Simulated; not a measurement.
**ZrAl3: settings compared**

The input file (plane waves):

```yaml
crystal:
  lattice:
    - [0.0, 4.025258, 0.0]
    - [4.025258, 0.0, 0.0]
    - [2.012629, 2.012629, -8.682461]
  atoms:
    - { symbol: Al, position: [0.5, 0.0, 0.0] }
    - { symbol: Al, position: [0.0, 0.5, 0.0] }
    - { symbol: Al, position: [0.75, 0.25, 0.5] }
    - { symbol: Al, position: [0.25, 0.75, 0.5] }
    - { symbol: Al, position: [0.3751, 0.3751, 0.2498] }
    - { symbol: Al, position: [0.6249, 0.6249, 0.7502] }
    - { symbol: Zr, position: [0.1191, 0.1191, 0.7618] }
    - { symbol: Zr, position: [0.8809, 0.8809, 0.2382] }
  symmetry: { tolerance: 0.0003 }
kpoints:
  mp_grid: { grid: [5, 5, 5], shift: [0, 0, 0] }
magnetization:
  spin_polarized: false
scf:
  occupations: { method: fermi_dirac }
hamiltonian:
  pseudopotentials: { kind: paw }
  xc: pbe
basis:
  ecutwfc: 420
output:
  forces: true
  stress: true
  eigenvalues: true
  write_density: true
  write_potential: true
  elf: true
  volumetric_format: npy
relax:
  max_steps: 40
  cell: {}
```

Launch command:

```bash
dft run input.yaml --threads 1 --pin off --max-ram 2560MiB --backend cpu --events-out ev --progress --plain --runs-dir out
```

Origin of the cell: a database entry, scaled a little.

The smearing width isn't typed, so it takes its default of 0.1 eV.

Output of this run (shortened):

```
Pseudopotentials: kind: paw
Pseudopotential: Al, paw, valence charge 3, recommended cutoff 420 eV (normal), Al.paw
Pseudopotential: Zr, paw, valence charge 12, recommended cutoff 420 eV (normal), Zr.paw
Functional definition: PBE
  exchange = pbe_x(kappa = kappa, mu = beta*pi^2/3)
  correlation = pbe_c(beta = beta)
Crystal: 8 atoms, lattice volume = 140.679 Å³
Basis set: ecut = 420 eV, 2737 PW (Γ), exchange–correlation on 54×54×128 points (8 copies of the dense FFT grid, shifted against one another)
Bands: 29, of which v1, the nominal top of the filled ones, is band 21 counted from 1 (20 counted from 0)
Symmetry: 16 space group operations
Space group: I4/mmm (ITA 139), of the structure as read, at distance tolerance 1.6e-3 Å
k-points: 18 of 125
[… 4 lines left out …]
Initial density: superposition of atomic densities (neutral atoms: chi_scale 0, normalization atom), corrected by the library's trained network
Functional: x = pbe(κ = 0.804, μ = 0.219515), c = pbe(β = 0.066725)
SCF iter   1: F=—  HF=-11596.622712 eV  Δρ=1.81e-3  dr2=7.93e-3  defer=1
SCF iter   2: F=—  HF=-11596.622103 eV  Δρ=1.10e-3  dr2=2.82e-3
SCF iter   3: F=—  HF=-11596.621653 eV  Δρ=2.02e-4  dr2=1.48e-4
SCF iter   4: F=—  HF=-11596.621622 eV  Δρ=7.15e-5  dr2=8.97e-6
SCF iter   5: F=—  HF=-11596.621666 eV  Δρ=1.25e-5  dr2=2.78e-7
SCF iter   6: F=-11596.621666 eV  HF=-11596.621666 eV  Δρ=2.10e-6  dr2=7.26e-9
relax step   1: F+E_penalty+E_count = -11596.621666 eV  Δ(F+E_penalty+E_count) = +0.000e0 eV  max|allowed force component| = 8.021e-2 eV/Å  Δτ_max = 0.0000 Å  P = -0.707 GPa  Ω = 140.679 Å³ […]
relax step   2: F+E_penalty+E_count = -11596.620269 eV  Δ(F+E_penalty+E_count) = +1.397e-3 eV  max|allowed force component| = 1.530e-1 eV/Å  Δτ_max = 0.0191 Å  P = +0.906 GPa  Ω = 138.522 Å³ […]
relax step   3: F+E_penalty+E_count = -11596.625273 eV  Δ(F+E_penalty+E_count) = -3.607e-3 eV  max|allowed force component| = 1.804e-2 eV/Å  Δτ_max = 0.0085 Å  P = +0.017 GPa  Ω = 139.665 Å³ […]
relax step   4: F+E_penalty+E_count = -11596.625263 eV  Δ(F+E_penalty+E_count) = +1.020e-5 eV  max|allowed force component| = 1.689e-2 eV/Å  Δτ_max = 0.0027 Å  P = -0.007 GPa  Ω = 139.706 Å³ […]
relax step   5: F+E_penalty+E_count = -11596.625300 eV  Δ(F+E_penalty+E_count) = -3.694e-5 eV  max|allowed force component| = 3.527e-4 eV/Å  Δτ_max = 0.0013 Å  P = +0.002 GPa  Ω = 139.689 Å³ […]
relax step   6: F+E_penalty+E_count = -11596.625035 eV  Δ(F+E_penalty+E_count) = +2.642e-4 eV  max|allowed force component| = 3.557e-4 eV/Å  Δτ_max = 0.0000 Å  P = -0.001 GPa  Ω = 139.689 Å³  stress off target by 5.27e-3 GPa […]
SCF 6 converged in 4 iterations: F = -11596.625035 eV  dr2 = 4.70e-11
basis re-selected at this cell: Δ(F+E_penalty+E_count) = +2.642e-4 eV, ΔP = -0.003 GPa vs the last step (what re-selecting the basis moved, of the pressure what is left beyond the Pulay corre […]
SCF converged after 4 iterations
Free energy (F): -11596.625035 eV
Harris-Foulkes:  -11596.625035 eV  (|F-HF|=2.55e-11)
Internal energy: -11596.563542 eV  (E = F + TS)
E sigma→0 (E₀):  -11596.594289 eV
Entropy (-TS):   -0.061493 eV (-7.687 meV/atom)
Fermi energy:    10.264636 eV
--- Per-component energies (eV) ---
  E_band       = -180.130247
  E_kinetic    = 807.301927
  E_local      = -1749.687768  (includes V_loc(G=0)·N_el)
  E_nonlocal   = 223.018011
  E_hartree    = 640.961816
  E_xc         = -564.054288
  E_vxc        = -558.834857  (∫ρ·V_xc dr)
  E_paw        = -8713.324196  (= ΣΔE_a)
  E_vpaw       = -183.851268  (= ΣTr[D̂ρ^β])
  E_aug_tail   = 0.000037  (compensation charges beyond the density's cutoff)
  E_ewald      = -2240.779082
  E_smearing   = -0.061493  (= −TS)
  Σ components = -11596.625035   (vs F -11596.625035, Δ=0.00e0)
--- Forces (eV/Å), atoms counted from 1 ---
  atom   1  Al    -0.000000     0.000000     0.000000
  atom   2  Al     0.000000     0.000000     0.000000
  atom   3  Al     0.000000     0.000000     0.000000
  atom   4  Al     0.000000     0.000000     0.000000
  atom   5  Al     0.000000     0.000000    -0.000356
  atom   6  Al     0.000000     0.000000     0.000356
  atom   7  Zr     0.000000     0.000000     0.000139
  atom   8  Zr     0.000000     0.000000    -0.000139
  max |Σ_I F_I| component: 0.0 eV/Å
--- Stress (GPa, compression-positive) ---
        0.001203       0.000000       0.000000
        0.000000       0.001203       0.000000
        0.000000       0.000000      -0.005273
  P = ⅓ Tr σ = -0.0010 GPa (-0.010 kbar)
--- Relaxed structure (5 steps of the walk, 4 accepted, 1 SCFs on fresh bases) ---
  F+E_penalty+E_count = -11596.625035 eV   max|allowed force component| = 3.557e-4 eV/Å   (the final SCF, on the basis selected at the relaxed cell)
  cell:  # Å, volume = 139.6890 Å³
    - [0.0, 4.019627, 0.0]
    - [4.019627, 0.0, 0.0]
    - [2.009814, 2.009814, -8.645509]
  atoms:
    - { symbol: Al, position: [0.5, 0.0, 0.0] }
    - { symbol: Al, position: [0.0, 0.5, 0.0] }
    - { symbol: Al, position: [0.75, 0.25, 0.500000] }
    - { symbol: Al, position: [0.25, 0.75, 0.500000] }
    - { symbol: Al, position: [0.374551, 0.374551, 0.250897] }
    - { symbol: Al, position: [0.625449, 0.625449, 0.749103] }
    - { symbol: Zr, position: [0.118698, 0.118698, 0.762604] }
    - { symbol: Zr, position: [0.881302, 0.881302, 0.237396] }
```

The same input was run again with these changes:

1. `scf.occupations.method` fermi_dirac → cold; `scf.occupations.width` default → 0.3; `kpoints.mp_grid.grid` [5, 5, 5] → [3, 3, 3]; `hamiltonian.pseudopotentials` { kind: paw } → { kind: nc }
2. `scf.eigensolver.kind` default → davidson; `basis.precision` default → f64
3. `basis.xc_grid` default → 3; `scf.initial_density.chi_scale` default → 0.1; `scf.occupations.method` fermi_dirac → cold; `scf.occupations.width` default → 0.15
4. `magnetization` { spin_polarized: false } → { spin_polarized: true } (starts: flip); `kpoints.mp_grid.shift` [0, 0, 0] → [0.5, 0.5, 0.5]; `hamiltonian.hubbard` default → { sites: [{ species: Zr, l: d, u_eff: 1.0 }], double_counting: fll }; typed moments: none

```tsv
run	end	SCF iterations	volume (Å³/atom)	max force component (eV/Å)	moment (μB)	ΔE(σ→0) (meV/atom)
base	converged	33	17.46	0.000	–	0
1	converged	49	17.45	0.000	–	–
2	converged	35	17.46	0.000	–	0.00
3	converged	33	17.45	0.000	–	-0.02
4	converged	27	17.56	0.006	0.00	–
```

Energies are compared only where functional, datasets, charge and starting cell are the same.

Not properties of the system: run 1 (too coarse or loose: `scf.occupations.width` = 0.3, `kpoints.mp_grid.grid` = [3, 3, 3]).

Caveats of the base run: no moments, though an odd count or open d shells may carry them; the k mesh is coarse if the cell is a metal; the relaxation held the start's symmetry, so the end may be a saddle point.

Run 1: the cutoff lies below the datasets' advice; wide smearing.
Run 4: spin is on but no moment was typed; the k mesh keeps only part of the crystal's symmetry.

The base run took 33 s on 1 thread of Arm Neoverse V1, on a shared host, peak memory 0.4 GiB, from the program's own first density.
